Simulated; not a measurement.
This session for a comparison of functionals at one structure of BP, space group F-43m with the DFT code, driven from Python holds a mistake.

`bp.extxyz`
```text
2
Lattice="0.0 2.269 2.269 2.269 0.0 2.269 2.269 2.269 0.0" Properties=species:S:1:pos:R:3 pbc="T T T"
B     0.00000000    0.00000000    0.00000000
P     1.13450000    1.13450000    1.13450000
```

Notebook, run cell by cell (the value of a cell's last expression is shown):

```python
import dft as az
```

```python
CUTOFF = 450
OCCUPATIONS = "fermi_dirac"
SCF_TOL = 1e-10
```

```python
system = az.Crystal.from_extxyz("bp.extxyz")
```

```python
job = system.calculation().basis(CUTOFF).kpoints(8).occupations(OCCUPATIONS).scf(tolerance=SCF_TOL).stress()
```

```python
rows = []
for value in ["r2scan", "lda", "blyp", "pbe"]:
    summary = job.functional(value).run(nproc=4, threads=1, backend="cpu").report
    rows.append((value, summary["free_energy_ev"] / len(summary["lattice"]["sites"]), summary["n_iterations"], sum(summary["stress_gpa"][i][i] for i in range(3)) / 3, summary["n_kpoints"]))

print("  functional   F/atom (eV)    iterations       P (GPa)      k-points")
for row in rows:
    print(f"{str(row[0]):>12s}  {row[1]:12.5f}  {row[2]:12d}  {row[3]:12.3f}  {row[4]:12d}")
```

    Traceback (most recent call last):
      File "<cell 5>", line 3, in <module>
        summary = job.functional(value).run(nproc=4, threads=1, backend="cpu").report
                  ~~~~~~~~~~~~~~~~~~~~~~~~~^^^^^^^^^^^^^^^^^^^^^^^^^^^^^^^^^^^
    TypeError: Calculation.run() got an unexpected keyword argument 'nproc'

Why does it end like this?

The fault: run() has no such keyword. The change:

```diff
--- before
+++ after
@@
 for value in ["r2scan", "lda", "blyp", "pbe"]:
-    summary = job.functional(value).run(nproc=4, threads=1, backend="cpu").report
+    summary = job.functional(value).run(threads=1, backend="cpu").report
     rows.append((value, summary["free_energy_ev"] / len(summary["lattice"]["sites"]), summary["n_iterations"], sum(summary["stress_gpa"][i][i] for i in range(3)) / 3, summary["n_kpoints"]))
```

Run as a notebook:

(earlier cells as before)

```python
rows = []
for value in ["r2scan", "lda", "blyp", "pbe"]:
    summary = job.functional(value).run(threads=1, backend="cpu").report
    rows.append((value, summary["free_energy_ev"] / len(summary["lattice"]["sites"]), summary["n_iterations"], sum(summary["stress_gpa"][i][i] for i in range(3)) / 3, summary["n_kpoints"]))

print("  functional   F/atom (eV)    iterations       P (GPa)      k-points")
for row in rows:
    print(f"{str(row[0]):>12s}  {row[1]:12.5f}  {row[2]:12d}  {row[3]:12.3f}  {row[4]:12d}")
```

    DeckWarning: basis.ecutwfc = 450 eV is below the records' recommended 500 eV, and the density's cutoff is lower with it unless basis.ecutrho_ratio is high enough to keep the records' density cutoff: compare with a run at a higher cutoff
      functional   F/atom (eV)    iterations       P (GPa)      k-points
          r2scan    -458.34230             8        -0.147            29
             lda    -438.31258             7        -5.224            29
            blyp    -458.40061             8         6.045            29
             pbe    -456.22290             8         1.138            29

The cutoff lies under the one recommended for these potentials in some of the runs. Under the recommended cutoff a pressure can be off by several GPa, even in sign. Pressure is positive in compression. The structure is a deposited one; some such entries were measured under pressure or heat, so a shift against it needn't be the functional's error alone. Warnings are shown shortened and without file and line. Total energies of different functionals can't be compared; pressures, moments and gaps at this one structure can. Timing: 5.1 s on 1 thread of Arm Neoverse V1, on a shared host, peak memory 0.38 GiB.
